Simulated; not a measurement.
# From barrier to diffusion: F in InP

The calculation used DFT PBEsol, scalar-relativistic, plane waves, PAW. Settings: 420 eV cutoff, 2×2×2 k-mesh, Gaussian smearing of 0.02 eV, no spin polarisation.

Host crystal, relaxed:

```
CELL_PARAMETERS angstrom
4.14869 0.00000 0.00000
-2.07434 3.59287 0.00000
0.00000 0.00000 6.81099
ATOMIC_POSITIONS crystal
In 0.66667 0.33333 0.50022
In 0.33333 0.66667 0.00022
P 0.66667 0.33333 0.87478
P 0.33333 0.66667 0.37478
```

In a supercell of 12 host sites with charge -1, interstitial F hops to an equivalent place, moving 3.41 Å. Climbing-image nudged elastic band at fixed cell; the order of the saddle wasn't checked, and the small cell leaves errors of about a tenth of an eV.

```
image path (Å) E − E(0) (eV)
    0      0.00          0.000
    1      0.53          0.280
    2      1.06          0.799
    3      1.60          1.025
    4      2.22          0.812
    5      2.84          0.342
    6      3.46          0.000
```

What are the barriers forward and back, and what attempt frequency does the shape suggest?

Forward 1.02 eV, back 1.02 eV, the ends being level. For a sinusoidal profile E_b sin²(πx/l), with the F atom alone moving, ν = (1/l)√(E_b/2m) = 4.7×10¹² s⁻¹, within an order of magnitude of the customary 10¹³ s⁻¹; a true prefactor needs the vibrations at the minimum and at the saddle.

With ν = 10¹³ s⁻¹, give the forward jump rate along this one path, the wait 1/k for that jump, the diffusivity D ≈ l²k and the distance √(Dt) covered in an hour at 300, 600 and 1000 K, taking the host as solid throughout.

k = ν exp(−E_b/k_BT):
| T (K) | k (1/s) | wait (s) | D (cm²/s) | √(Dt) in 1 h (nm) |
| --- | --- | --- | --- | --- |
| 300 | 6.1×10⁻⁵ | 1.7×10⁴ | 7.0×10⁻²⁰ | 0.16 |
| 600 | 2.5×10⁴ | 4.1×10⁻⁵ | 2.9×10⁻¹¹ | 3206 |
| 1000 | 6.8×10⁷ | 1.5×10⁻⁸ | 7.9×10⁻⁸ | 1.7×10⁵ |

D = l²k holds for six equivalent jumps in three dimensions (z l²k/6) and is a scale otherwise. Long-range transport needs a connected net of such jumps, and traps slow it. D is that of an interstitial already there. An error of 0.1 eV in the barrier changes k by a factor of 48 at 300 K and 3.2 at 1000 K.

Cost: 1 run of about 4.3 core-minutes, on Intel Xeon (Skylake/Cascade Lake) (shared hosts).